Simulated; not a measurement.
**Ti4Fe2O: a single-point run**

The task is a single point on Ti4Fe2O that gives the gradients at the nuclei.

Computed with an electronic-structure code (DFT, PBE, plane-wave PAW, default files, scalar-relativistic, unless a step's input says otherwise).

## Step 1: The starting structure

Symmetry: Fd-3m, No. 227, cubic system. Conventional cell: a = 11.282 Å, b = 11.282 Å, c = 11.282 Å, α = 90.00°, β = 90.00°, γ = 90.00°. Around Ti (site symmetry 2mm) lie 2 O at 2.11 Å. Ti (site symmetry -3m) has 6 Fe at 2.43 Å as nearest neighbours. Fe (site symmetry 3m) has 6 Ti at 2.43 to 2.69 Å and 3 Fe at 2.62 Å as nearest neighbours. Around O (site symmetry -3m) lie 6 Ti at 2.11 Å.

Structure file:

```xyz
28
Lattice="0.0000 5.6412 5.6412 5.6412 0.0000 5.6412 5.6412 5.6412 0.0000" Properties=species:S:1:pos:R:3 pbc="T T T"
Ti    6.3746    8.4618    8.4618
Ti    5.6412    3.5540    5.6412
Ti   10.5490    8.4618    8.4618
Ti    5.6412    7.7284    5.6412
Ti    8.4618    6.3746    8.4618
Ti    5.6412    5.6412    3.5540
Ti    8.4618   10.5490    8.4618
Ti    5.6412    5.6412    7.7284
Ti    7.7284    5.6412    5.6412
Ti    8.4618    8.4618    6.3746
Ti    3.5540    5.6412    5.6412
Ti    8.4618    8.4618   10.5490
Ti    1.4103    1.4103    1.4103
Ti    1.4103    4.2309    4.2309
Ti    4.2309    4.2309    1.4103
Ti    4.2309    1.4103    4.2309
Fe   10.3572   10.3572   10.3572
Fe    3.7458    1.8954    1.8954
Fe    6.5664    6.5664   10.3572
Fe    1.8954    3.7458    1.8954
Fe   10.3572    6.5664    6.5664
Fe    3.7458    3.7458    3.7458
Fe    6.5664   10.3572    6.5664
Fe    1.8954    1.8954    3.7458
O     7.0515    7.0515    7.0515
O     7.0515    4.2309    4.2309
O     4.2309    4.2309    7.0515
O     4.2309    7.0515    4.2309
```

## Step 2: Input and run

Input file input.yaml:

```yaml
crystal:
  lattice:
    - [0.0, 5.6412, 5.6412]
    - [5.6412, 0.0, 5.6412]
    - [5.6412, 5.6412, 0.0]
  atoms:
    - { symbol: Ti, position: [0.935, 0.565, 0.565] }
    - { symbol: Ti, position: [0.315, 0.685, 0.315] }
    - { symbol: Ti, position: [0.565, 0.935, 0.935] }
    - { symbol: Ti, position: [0.685, 0.315, 0.685] }
    - { symbol: Ti, position: [0.565, 0.935, 0.565] }
    - { symbol: Ti, position: [0.315, 0.315, 0.685] }
    - { symbol: Ti, position: [0.935, 0.565, 0.935] }
    - { symbol: Ti, position: [0.685, 0.685, 0.315] }
    - { symbol: Ti, position: [0.315, 0.685, 0.685] }
    - { symbol: Ti, position: [0.565, 0.565, 0.935] }
    - { symbol: Ti, position: [0.685, 0.315, 0.315] }
    - { symbol: Ti, position: [0.935, 0.935, 0.565] }
    - { symbol: Ti, position: [0.125, 0.125, 0.125] }
    - { symbol: Ti, position: [0.625, 0.125, 0.125] }
    - { symbol: Ti, position: [0.125, 0.125, 0.625] }
    - { symbol: Ti, position: [0.125, 0.625, 0.125] }
    - { symbol: Fe, position: [0.918, 0.918, 0.918], spin: 3.0 }
    - { symbol: Fe, position: [0.004, 0.332, 0.332], spin: 3.0 }
    - { symbol: Fe, position: [0.918, 0.918, 0.246], spin: 3.0 }
    - { symbol: Fe, position: [0.332, 0.004, 0.332], spin: 3.0 }
    - { symbol: Fe, position: [0.246, 0.918, 0.918], spin: 3.0 }
    - { symbol: Fe, position: [0.332, 0.332, 0.332], spin: 3.0 }
    - { symbol: Fe, position: [0.918, 0.246, 0.918], spin: 3.0 }
    - { symbol: Fe, position: [0.332, 0.332, 0.004], spin: 3.0 }
    - { symbol: O, position: [0.625, 0.625, 0.625] }
    - { symbol: O, position: [0.125, 0.625, 0.625] }
    - { symbol: O, position: [0.625, 0.625, 0.125] }
    - { symbol: O, position: [0.625, 0.125, 0.625] }
magnetization:
  spin_polarized: true
kpoints:
  mp_grid: { grid: [5, 5, 5] }
scf:
  occupations: { method: fermi_dirac, width: 0.05 }
  max_iter: 60
hamiltonian:
  xc: pbe
  pseudopotentials: { kind: paw }
output:
  forces: true
  stress: true
  populations: true
  efg:
    quadrupole_moments_barn: { Ti: 0.247, Fe: 0.16, O: -0.02558 }
    contact_densities: true
basis:
  ecutwfc: "50 eV"
```

Run with:

```bash
$ dft run input.yaml --threads 4 --pin off --max-ram 8192MiB --backend cpu --events-out ev --progress --plain --runs-dir out
```

**Question.** How will this run end, and is anything wrong with its input?

This run ends as converged, with warnings (cutoff below recommended, seeded moment not kept, stability check not made). It gives a pressure of -4347 GPa and a largest force of 32.7 eV/Å, which is large.

Look at the input: basis.ecutwfc is 50 eV. With so few plane waves the basis is incomplete by a wide margin. The potentials' recommended cutoff is 420 eV.

Run again and compare: delete basis.ecutwfc (the default then holds).

Time and hardware: of two timed runs behind this (inputs of 28 atoms), the shorter took 37 s of wall time and the longer 4.2 min, on 4 threads of Arm Neoverse V1. The hosts were shared, so the times are rough. The program was a development build.
